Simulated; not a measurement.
# BaAlGeH: frozen-core PAW against all-electron methods

```xyz
4
Lattice="4.3448 0.0000 0.0000 -2.1724 3.7627 0.0000 0.0000 0.0000 5.2161" Properties=species:S:1:pos:R:3 pbc="T T T"
Ba    0.0000    0.0000    0.0000
Al    2.1724    1.2542    2.8141
Ge    0.0000    2.5085    2.3738
H     2.1724    1.2542    4.5395
```

Atoms are numbered in the order listed.

Structure: COD 4302558, as refined from experiment and not relaxed.

No spin–orbit coupling, which matters for the heavy atoms here.

All numbers are computed: DFT, PBEsol, PAW with the program's default frozen-core files, scalar-relativistic; DFT, PBEsol, all-electron LAPW, scalar-relativistic.

For PAW: a Γ-centred 8×8×6 k mesh, Fermi–Dirac smearing of 0.02 eV, cutoff 420 eV, no spin polarisation; the PAW files were made with PBE, and the program remakes their frozen cores for this functional. LAPW targets a basis error of 1 meV/atom. The runs share mesh, smearing and spin set-up. Plane-wave (PAW) pressures include the program's estimate of the Pulay term.

Stress and pressure are positive in compression.

Levels count from the top of the valence band.

PAW results:

```
                      quantity     PAW
                pressure (GPa)   -1.18
               stress xx (GPa)   -1.13
               stress zz (GPa)   -1.30
        force on Al2, z (eV/Å)  -0.095
        force on Ge3, z (eV/Å)  -0.058
         force on H4, z (eV/Å)   0.148
                 band gap (eV)   0.750
highest filled level at L (eV)  -0.800
  lowest empty level at L (eV)   1.632
highest filled level at H (eV)  -0.452
  lowest empty level at H (eV)   3.101
highest filled level at Γ (eV)  -0.437
  lowest empty level at Γ (eV)   1.104
```

Problem. What does LAPW (all electrons) give for the same quantities?

Solution. 
```csv
quantity,LAPW
pressure (GPa),-1.19
stress xx (GPa),-1.13
stress zz (GPa),-1.30
"force on Al2, z (eV/Å)",-0.091
"force on Ge3, z (eV/Å)",-0.058
"force on H4, z (eV/Å)",0.144
band gap (eV),0.750
highest filled level at L (eV),-0.801
lowest empty level at L (eV),1.633
highest filled level at H (eV),-0.453
lowest empty level at H (eV),3.103
highest filled level at Γ (eV),-0.438
lowest empty level at Γ (eV),1.104
```

Of two timed runs behind this (inputs of 4 atoms), the shorter took 37 s of wall time and the longer 49 s, on one thread of Intel Xeon 6975P-C (Granite Rapids). Launch command: `dft run input.yaml --threads 1 --pin off --max-ram 4096MiB --backend cpu --events-out ev --progress --plain --runs-dir out`. The hosts were shared with other jobs. The program was a development build.
